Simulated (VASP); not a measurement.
ScAs:

```
Sc As
1.0
     0.00000    2.74350    2.74350
     2.74350    0.00000    2.74350
     2.74350    2.74350    0.00000
Sc As
1 1
Direct
  0.00000 0.00000 0.00000
  0.50000 0.50000 0.50000
```

| Item | Value |
| --- | --- |
| Program | VASP 6.6.1 |
| Task | relaxation of cell and atoms |
| Functional | PBE |
| Dispersion | D3(BJ) |
| Potentials or basis | VASP PAW PBE potentials, release 64 (Sc_sv, As) |
| Cutoff | 600 eV |
| k mesh | 14 × 14 × 14 |
| Occupations | gaussian, width 0.1 eV |
| Spin | no spin polarisation |

At the start: pressure -3.4 GPa; volume 20.65 Å³/atom.

How do energy, volume and symmetry change on relaxing?

Over 3 steps the energy falls by 8.9 meV/atom and the volume is 19.84 Å³/atom (-3.9 %); space group Fm-3m (No. 225, to 0.05 Å).

Step by step:
| step | energy change (eV) | largest force (eV/Å) | pressure (GPa) | volume (Å³) |
| --- | --- | --- | --- | --- |
| 1 | 0.0000 | 0.0000 | -3.40 | 41.30 |
| 2 | -0.0111 | 0.0000 | 2.34 | 38.73 |
| 3 | -0.0179 | 0.0000 | 0.01 | 39.68 |

Final structure:
```
Sc As
1.0
     0.00000    2.70712    2.70712
     2.70712    0.00000    2.70712
     2.70712    2.70712    0.00000
Sc As
1 1
Direct
  0.00000 0.00000 0.00000
  0.50000 0.50000 0.50000
```

Caveat: pairwise dispersion overbinds metals, which lowers pressure and volume.

Timing: the PBE+D3(BJ) cell relaxation behind this (2 atoms in its input) took 2.7 min of wall time on one MPI rank of AMD EPYC 7R13 (Zen 3). The command was `mpirun -np 1 vasp_std > vasp.out`. The host was shared with other jobs.
